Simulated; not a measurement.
Runs of the program on Eu2O3. It takes space group P-3m1 (No. 164, trigonal). Conventional cell: a = 3.788 Å, b = 3.788 Å, c = 5.821 Å, α = 90.00°, β = 90.00°, γ = 120.00°. Around Eu (site symmetry 3m) lie 7 O at 2.27 to 2.60 Å. O (site symmetry 3m) has 4 Eu at 2.27 to 2.38 Å as nearest neighbours. Around O (site symmetry -3m) lie 6 Eu at 2.60 Å and 6 O at 2.98 Å. Measurements of this composition are mostly on another form, of space group No. 206.

| fixed moment (μB) | pressure (GPa) | moment (μB) | largest force (eV/Å) |
| --- | --- | --- | --- |
| 7.0 | -7.1 | 7.00 | 0.46 |
| 3.5 | -7.4 | 3.50 | 0.35 |
| 17.5 | 17.4 | 17.50 | (a) |
| 28.0 | 72.4 | 28.00 | 2.52 |
| 10.5 | -6.2 | 10.50 | (b) |

Alike in all rows: task single point; level PBEsol; potentials or basis built-in PAW; spin collinear, ferromagnetic start; cell as given; k mesh 7 × 7 × 4; cutoff (eV) 420; smearing fermi-dirac 0.05 eV.

Fill in the values left out.

(a) 0.81; (b) 0.36.

Caveats: the total moment is fixed, so each spin has its own Fermi level; the PAW data sets come from PBE, with cores solved anew for the run's functional, which leaves a small shift of forces and pressure; the thresholds are loose for stress; the pressure on the cell as given is tens of GPa (some runs); forces of over 1 eV/Å show positions far from the minimum, so gaps and moduli don't describe the material at rest (some runs).

Time and hardware: 5 timed runs behind this (PBEsol single point; inputs of 5 atoms) took 12 to 27 s of wall time each (median 24 s), on 2 threads of Arm Neoverse N1. Launch command: `dft run input.yaml --threads 2 --pin off --max-ram 5632MiB --backend cpu --events-out ev --progress --plain --runs-dir out`. The hosts were shared, and the program was a development build.
